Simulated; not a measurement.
Set up this calculation, as the native input.

- Task: phonons
- Functional: PBE
- Potentials or basis: built-in PAW
- Cutoff: 420 eV (not typed: the program's choice for these potentials)
- k mesh: 6 × 6 × 6
- Occupations: fermi-dirac, width 0.05 eV
- Spin: collinear spin, ferromagnetic start
- Starting moments: [0.0, 3.0, 0.0, 0.0, 0.0] μB

SrFeO3:

```
Sr Fe O
1.0
     3.82881    0.00000    0.00000
     0.00000    3.82881    0.00000
     0.00000    0.00000    3.82881
Sr Fe O
1 1 3
Direct
  0.00000 0.00000 0.00000
  0.50000 0.50000 0.50000
  0.50000 0.50000 0.00000
  0.50000 0.00000 0.50000
  0.00000 0.50000 0.50000
```

The cell is a database's computed one.

These files were run (other wordings do the same):

input.yaml

```yaml
crystal:
  lattice:
    - [3.8288137933, 0.0, 0.0]
    - [0.0, 3.8288137933, 0.0]
    - [0.0, 0.0, 3.8288137933]
  atoms:
    - { symbol: Sr, position: [0.0, 0.0, 0.0] }
    - { symbol: Fe, position: [0.5, 0.5, 0.5], spin: 3.0 }
    - { symbol: O, position: [0.5, 0.5, 0.0] }
    - { symbol: O, position: [0.5, 0.0, 0.5] }
    - { symbol: O, position: [0.0, 0.5, 0.5] }
hamiltonian:
  xc: pbe
  pseudopotentials: { kind: paw }
magnetization:
  spin_polarized: true
kpoints:
  mp_grid: { grid: [6, 6, 6] }
scf:
  occupations: { method: fermi_dirac, width: 0.05 }
phonons:
  method: dfpt
```

Potentials or basis: built-in PAW.

Command:

```bash
$ dft run input.yaml --threads 2 --pin off --max-ram 5632MiB --backend cpu --events-out ev --progress --plain --runs-dir out
```

Results of the run:

| Quantity | Value |
| --- | --- |
| Band gap on the k mesh | none (metal or under the smearing width) |
| Net moment | 3.40 μB per cell |
| Absolute moment | 3.49 μB per cell |
| Site moments | Sr +0.01; Fe +2.63; O +0.15 μB |
| Highest phonon frequency at Γ | 510 cm⁻¹ |

Caveat: a cell with one magnetic atom can't hold antiferromagnetic order, which such compounds often take; semilocal functionals often make such compounds metallic where correlation or magnetic order opens a gap, which also shifts bond lengths.

Wall time 70 s on 2 threads of Intel(R) Xeon(R) Processor @ 2.70GHz (shared host), peak memory 0.87 GiB.
